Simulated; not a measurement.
This script for a single point of GaNi, space group Pm-3m with the DFT code, driven from Python holds a mistake.

`run_scf.py`:
```python
'''SCF run for GaNi.'''

import dft as az
from ase import Atoms
import pandas as pd

atoms = Atoms(
    ['Ga', 'Ni'],
    scaled_positions=[
        (0.0, 0.0, 0.0),
        (0.443, 0.443, 0.443),
    ],
    cell=[
        (2.886, 0.0, 0.0),
        (0.0, 2.886, 0.0),
        (0.0, 0.0, 2.886),
    ],
    pbc=True,
)
atoms.set_initial_magnetic_moments([0.0, 2.0])
structure = az.Crystal.from_ase(atoms)

# functional, basis and sampling
calculation = (
    structure.calculation()
    .functional('pbe')
    .basis(450)
    .occupations('Fermi-Dirac', width=0.15)
    .kpoints(7)
    .spin(az.SpinTreatment.COLLINEAR)
    .scf(max_iterations=70)
    .compute(forces=True)
)
outcome = calculation.run()
summary = outcome.report

energy = summary['free_energy_ev']
print('GaNi: {:.6f} eV = {:.6f} Ry = {:.6f} Ha'.format(energy, energy / 13.605693, energy / 27.211386))
print('Fermi level {:.4f} eV, {} k-points, {} symmetry operations'.format(summary['fermi_energy_ev'], summary['n_kpoints'], summary['n_symmetry_ops']))

# forces, one row an atom
table = pd.DataFrame(summary['forces_ev_ang'], columns=['fx', 'fy', 'fz'])
table.insert(0, 'atom', [site['symbol'] for site in summary['lattice']['sites']])
print(table.round(4).to_string())

if outcome.unlabelled_reasons:
    print('not a label:', outcome.unlabelled_reasons)
else:
    print(outcome.training_frame().splitlines()[0], 'atoms in the frame')
```

Output of `python run_scf.py`:
```text
RunWarning: the starting moments were not kept: the SCF closed with an absolute magnetisation of 3.4e-6 μB, where they sum to 2 μB in size (1 site). That is at most 0.1 of that sum. Measured as dr2_m [...]
GaNi: -9623.224839 eV = -707.293986 Ry = -353.646993 Ha
Fermi level 16.8172 eV, 44 k-points, 6 symmetry operations
  atom      fx      fy      fz
0   Ga -1.1313 -1.1313 -1.1313
1   Ni  1.1312  1.1312  1.1312
2 atoms in the frame
```
(Warnings from the package without file and line, shortened.)

The script ran to its end, but the result can't be trusted. Why?

The fault: Cartesian positions are read as fractions. The cap on steps that the faulty run carried goes too. The correction:

```diff
--- before
+++ after
@@ -10,3 +10,3 @@
         (0.0, 0.0, 0.0),
-        (0.443, 0.443, 0.443),
+        (0.5, 0.5, 0.5),
     ],
@@ -30,3 +30,2 @@
     .spin(az.SpinTreatment.COLLINEAR)
-    .scf(max_iterations=70)
     .compute(forces=True)
```

The mended script runs so:

```console
$ python run_scf.py
RunWarning: the starting moments were not kept: the SCF closed with an absolute magnetisation of 2.0e-6 μB, where they sum to 2 μB in size (1 site). That is at most 0.1 of that sum. Measured as dr2_m measures the in/out step, that magnetisation stands 2.8e-12 eV from none, at or under the dr2_threshold of 1.0e-7 eV: it is no larger than a step whose dr2_m would equal this threshold. The system may hold no moment; this SCF shows only that its start led to no more than that. To try another start: [...]
GaNi: -9623.472359 eV = -707.312179 Ry = -353.656089 Ha
Fermi level 16.8357 eV, 20 k-points, 48 symmetry operations
  atom   fx   fy   fz
0   Ga -0.0  0.0 -0.0
1   Ni  0.0 -0.0  0.0
2 atoms in the frame
```
(Warnings from the package without file and line, shortened.)

Reading the output:
- Absolute energies stand on the zero of these potentials, so only differences at equal settings mean something. A total without «per atom» is that of the cell as typed.
- The SCF didn't keep the moments it started from (some shrank, vanished or turned); what is printed is the state reached.
- For a metal this k-point mesh is coarse: on a finer one energies can move by several to tens of meV an atom and pressures by half a GPa or more, differences at one mesh by less.
- The zero of the levels is a convention of the potentials, so an absolute Fermi energy is no work function.
- A Fermi-Dirac width this large means warm electrons, whose thermal share enters the free energy.
- The structure is a deposited one; some such entries were measured under pressure or heat, so a shift against it needn't be the functional's error alone.
- Cost: of the order of 2.3 core-seconds.

(Lines on the test bed's own set-up are left out of the output.)
